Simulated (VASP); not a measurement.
Wanted: the native input for a VASP 6.6.1 run.

| Property | Result |
| --- | --- |
| Task | relaxation of cell and atoms |
| Functional | LDA |
| Potentials or basis | VASP PAW LDA potentials, release 64 (Li_sv, Ag) |
| Cutoff | 600 eV |
| k mesh | 14 × 14 × 14 |
| Occupations | gaussian, width 0.1 eV |
| Spin | no spin polarisation |
| Dipole correction | no |
| Further INCAR settings | ALGO = Normal; EDIFF = 1e-06; IBRION = 2; EDIFFG = -0.005; NSW = 70; ISIF = 3 |

The structure of LiAg lies in POSCAR:

```
LiAg
1.0
    3.1793668973      0.0000000000      0.0000000000
    0.0000000000      3.1793668973      0.0000000000
    0.0000000000      0.0000000000      3.1793668973
Li Ag
1 1
Direct
    0.0000000000      0.0000000000      0.0000000000
    0.5000000000      0.5000000000      0.5000000000
```

The input as run:

INCAR

```
  PREC = Accurate
  ENCUT = 600
  EDIFF = 1E-6
  ISMEAR = 0
  SIGMA = 0.1
  LREAL = False
  LASPH = True
  NELM = 100
  ALGO = Normal
  ISIF = 3
  LWAVE = False
  LCHARG = False
  IBRION = 2
  NSW = 70
  EDIFFG = -0.005
```

KPOINTS

```
Automatic mesh
0
Gamma
  14 14 14
```

Potentials or basis: VASP PAW LDA potentials, release 64 (Li_sv, Ag).

Run with:

```bash
$ cat potpaw_LDA.64/Li_sv/POTCAR potpaw_LDA.64/Ag/POTCAR > POTCAR
$ mpirun -np 1 vasp_std > vasp.out
```

It gave:

* Relaxed volume: 14.13 Å³/atom
* Relaxed cell: a = 3.046 Å, b = 3.046 Å, c = 3.046 Å, α = 90.00°, β = 90.00°, γ = 90.00°
* Space group after relaxing (to 0.05 Å): Pm-3m (No. 221)
* Energy gained by relaxing: 37.3 meV/atom
* Ionic steps: 4
* Pressure after relaxing: 0.0 GPa
* Band gap on the k mesh: none (metal or under the smearing width)

Caveat: the cutoff is under 1.25 times the usual one of these potentials, so pressure, stress and relaxed cells hold a basis-set (Pulay) error.

Wall time 65 s on 1 thread of Intel(R) Xeon(R) Platinum 8488C (Sapphire Rapids), with other jobs on the host, peak memory 0.19 GiB.
